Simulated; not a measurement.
The system is GeSe.

```
Se Ge
1.0
    10.79000    0.00000    0.00000
     0.00000    3.82000    0.00000
     0.00000    0.00000    4.38000
Se Ge
4 4
Direct
  0.14800 0.25000 0.50300
  0.64800 0.25000 0.99700
  0.35200 0.75000 0.00300
  0.85200 0.75000 0.49700
  0.87900 0.25000 0.10600
  0.37900 0.25000 0.39400
  0.62100 0.75000 0.60600
  0.12100 0.75000 0.89400
```

* Program: an electronic-structure code
* Task: relaxation of cell and atoms
* Functional: PBEsol
* Dispersion: D4
* Potentials or basis: built-in PAW
* Cutoff: 420 eV (not typed: the program's choice for these potentials)
* k mesh: 3 × 7 × 6
* Occupations: fermi-dirac, width 0.05 eV
* Spin: no spin polarisation

At the start: volume 22.57 Å³/atom.

Q: How do energy, volume and symmetry change on relaxing?

A: It ends after 7 steps and the volume is 21.52 Å³/atom (-4.6 %); space group Pnma (No. 62, to 0.05 Å).

The path:
| step | energy change (eV) | largest force (eV/Å) | volume (Å³) |
| --- | --- | --- | --- |
| 1 | 0.0000 | 0.2040 | 180.53 |
| 2 | -0.0822 | 0.0854 | 172.60 |
| 3 | -0.0897 | 0.0344 | 172.33 |
| 4 | -0.0908 | 0.0249 | 172.25 |
| 5 | -0.0910 | 0.0083 | 172.33 |
| 6 | -0.0911 | 0.0022 | 172.16 |
| 7 | -0.0899 | 0.0022 | 172.16 |

Final structure:
```
CELL_PARAMETERS angstrom
10.64642 0.00000 0.00000
0.00000 3.84146 0.00000
0.00000 0.00000 4.20946
ATOMIC_POSITIONS crystal
Se 0.14288 0.25000 0.49459
Se 0.64288 0.25000 0.00541
Se 0.35712 0.75000 0.99459
Se 0.85712 0.75000 0.50541
Ge 0.88009 0.25000 0.10111
Ge 0.38009 0.25000 0.39889
Ge 0.61991 0.75000 0.60111
Ge 0.11991 0.75000 0.89889
```

Caveat: the plane-wave basis is chosen anew once the cell has moved, so the energies of steps on either side of that aren't comparable; the PAW data sets come from PBE, with cores solved anew for the run's functional, which leaves a small shift of forces and pressure.

The PBEsol+D4 cell relaxation behind this (8 atoms in its input) took 32 s of wall time on 2 threads of AMD EPYC 9B45 (Zen 5), with a peak memory of 0.74 GiB. The command was `dft run input.yaml --threads 2 --pin off --max-ram 5120MiB --backend cpu --events-out ev --progress --plain --runs-dir out`. The host was shared, and the program was a development build.
